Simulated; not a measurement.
An input and the part of its output that reports the observables at the nuclei.

The start is a COD entry.

```yaml
crystal:
  lattice:
    - [6.766, 3.9063519213, 3.0146666667]
    - [-6.766, 3.9063519213, 3.0146666667]
    - [0.0, -7.8127038427, 3.0146666667]
  atoms:
    - { symbol: Li, position: [0.2342, 0.4575, 0.0625] }
    - { symbol: Li, position: [0.0625, 0.2342, 0.4575] }
    - { symbol: Li, position: [0.4575, 0.0625, 0.2342] }
    - { symbol: Li, position: [0.7743, 0.5444, 0.9418] }
    - { symbol: Li, position: [0.9418, 0.7743, 0.5444] }
    - { symbol: Li, position: [0.5444, 0.9418, 0.7743] }
    - { symbol: Al, position: [0.72055, 0.89961, 0.13248] }
    - { symbol: Al, position: [0.13248, 0.72055, 0.89961] }
    - { symbol: Al, position: [0.89961, 0.13248, 0.72055] }
    - { symbol: Al, position: [0.20912, 0.61453, 0.42895] }
    - { symbol: Al, position: [0.42895, 0.20912, 0.61453] }
    - { symbol: Al, position: [0.61453, 0.42895, 0.20912] }
    - { symbol: Si, position: [0.27979, 0.09951, 0.86998] }
    - { symbol: Si, position: [0.86998, 0.27979, 0.09951] }
    - { symbol: Si, position: [0.09951, 0.86998, 0.27979] }
    - { symbol: Si, position: [0.79185, 0.38487, 0.57212] }
    - { symbol: Si, position: [0.57212, 0.79185, 0.38487] }
    - { symbol: Si, position: [0.38487, 0.57212, 0.79185] }
    - { symbol: O, position: [0.35672, 0.65255, 0.3195] }
    - { symbol: O, position: [0.3195, 0.35672, 0.65255] }
    - { symbol: O, position: [0.65255, 0.3195, 0.35672] }
    - { symbol: O, position: [0.66395, 0.34903, 0.68225] }
    - { symbol: O, position: [0.68225, 0.66395, 0.34903] }
    - { symbol: O, position: [0.34903, 0.68225, 0.66395] }
    - { symbol: O, position: [0.67391, 0.94039, 0.60583] }
    - { symbol: O, position: [0.60583, 0.67391, 0.94039] }
    - { symbol: O, position: [0.94039, 0.60583, 0.67391] }
    - { symbol: O, position: [0.3089, 0.04326, 0.37716] }
    - { symbol: O, position: [0.37716, 0.3089, 0.04326] }
    - { symbol: O, position: [0.04326, 0.37716, 0.3089] }
    - { symbol: O, position: [0.9586, 0.27958, 0.95106] }
    - { symbol: O, position: [0.95106, 0.9586, 0.27958] }
    - { symbol: O, position: [0.27958, 0.95106, 0.9586] }
    - { symbol: O, position: [0.04263, 0.73057, 0.0657] }
    - { symbol: O, position: [0.0657, 0.04263, 0.73057] }
    - { symbol: O, position: [0.73057, 0.0657, 0.04263] }
    - { symbol: O, position: [0.58675, 0.90665, 0.25963] }
    - { symbol: O, position: [0.25963, 0.58675, 0.90665] }
    - { symbol: O, position: [0.90665, 0.25963, 0.58675] }
    - { symbol: O, position: [0.4044, 0.0915, 0.75356] }
    - { symbol: O, position: [0.75356, 0.4044, 0.0915] }
    - { symbol: O, position: [0.0915, 0.75356, 0.4044] }
kpoints:
  mp_grid: { grid: [4, 4, 4] }
scf:
  occupations: { method: fermi_dirac, width: 0.02 }
hamiltonian:
  xc: pbe
  pseudopotentials: { kind: paw }
output:
  forces: true
  stress: true
  populations: true
  efg:
    quadrupole_moments_barn: { Li: -0.0401, Al: 0.1466, O: -0.02558 }
    contact_densities: true
relax:
  f_tol: 0.02
  max_steps: 60
```

```sh
dft run input.yaml --threads 1 --pin off --max-ram 3072MiB --backend cpu --events-out ev --progress --plain --runs-dir out
```

The run relaxes the ions first, and the block belongs to the relaxed positions.

Of the output, the block on the nuclei alone is shown; the set-up, the SCF iterations, energies, forces and stress are cut. One atom of each set with nearly equal values is shown.

```
--- PAW observables at the nuclei: V_zz in 10²¹ V/m², potentials from the cell's mean, atoms counted from 1 ---
  atom   1  Li V_zz =    -0.047817   η = 0.8134   by run symmetry: allowed   C_q = +0.0464 MHz
            electrostatic potential = -168.777524 V   contact ρ = 94.578215 e/Å³
  atom   4  Li V_zz =    +0.081650   η = 0.6351   by run symmetry: allowed   C_q = -0.0792 MHz
            electrostatic potential = -168.686401 V   contact ρ = 94.563691 e/Å³
  atom   7  Al V_zz =    -0.839857   η = 0.9712   by run symmetry: allowed   C_q = -2.9771 MHz
            electrostatic potential = -1226.671350 V   contact ρ = 10079.817231 e/Å³
  atom  10  Al V_zz =    -0.727152   η = 0.9517   by run symmetry: allowed   C_q = -2.5776 MHz
            electrostatic potential = -1226.790851 V   contact ρ = 10079.874692 e/Å³
  atom  13  Si V_zz =    +0.560074   η = 0.9266   by run symmetry: allowed
            electrostatic potential = -1355.810968 V   contact ρ = 12802.388840 e/Å³
  atom  16  Si V_zz =    -0.800962   η = 0.9461   by run symmetry: allowed
            electrostatic potential = -1355.837925 V   contact ρ = 12802.434698 e/Å³
  atom  19  O  V_zz =    +6.580006   η = 0.4878   by run symmetry: allowed   C_q = -4.0699 MHz
            electrostatic potential = -620.053898 V   contact ρ = 2154.196626 e/Å³
  atom  22  O  V_zz =    +6.384093   η = 0.5239   by run symmetry: allowed   C_q = -3.9487 MHz
            electrostatic potential = -620.043997 V   contact ρ = 2154.254127 e/Å³
  atom  25  O  V_zz =    +6.294479   η = 0.6996   by run symmetry: allowed   C_q = -3.8933 MHz
            electrostatic potential = -619.935369 V   contact ρ = 2154.550708 e/Å³
  atom  28  O  V_zz =    +6.348550   η = 0.6501   by run symmetry: allowed   C_q = -3.9267 MHz
            electrostatic potential = -620.002558 V   contact ρ = 2154.455287 e/Å³
  atom  31  O  V_zz =    +6.469061   η = 0.6251   by run symmetry: allowed   C_q = -4.0013 MHz
            electrostatic potential = -620.056715 V   contact ρ = 2154.215794 e/Å³
  atom  34  O  V_zz =    +6.849557   η = 0.4931   by run symmetry: allowed   C_q = -4.2366 MHz
            electrostatic potential = -619.999019 V   contact ρ = 2154.182544 e/Å³
  atom  37  O  V_zz =    +6.463350   η = 0.6627   by run symmetry: allowed   C_q = -3.9977 MHz
            electrostatic potential = -620.231578 V   contact ρ = 2154.473617 e/Å³
  atom  40  O  V_zz =    +6.640069   η = 0.6248   by run symmetry: allowed   C_q = -4.1070 MHz
            electrostatic potential = -620.252833 V   contact ρ = 2154.384849 e/Å³
```

The relaxation (4 steps) took 6.3 min of wall time (6.3 min of CPU time) and 1.4 GiB at its peak, on 1 thread of Arm Neoverse V2 (aarch64; 32 cores open to the job, memory cap 3.0 GiB, no GPU), a shared host with a load of 0.6 a core.

With these PAW files V_zz is typically within 2 to 3 % of all-electron values, but misses above 10 % occur on Li.
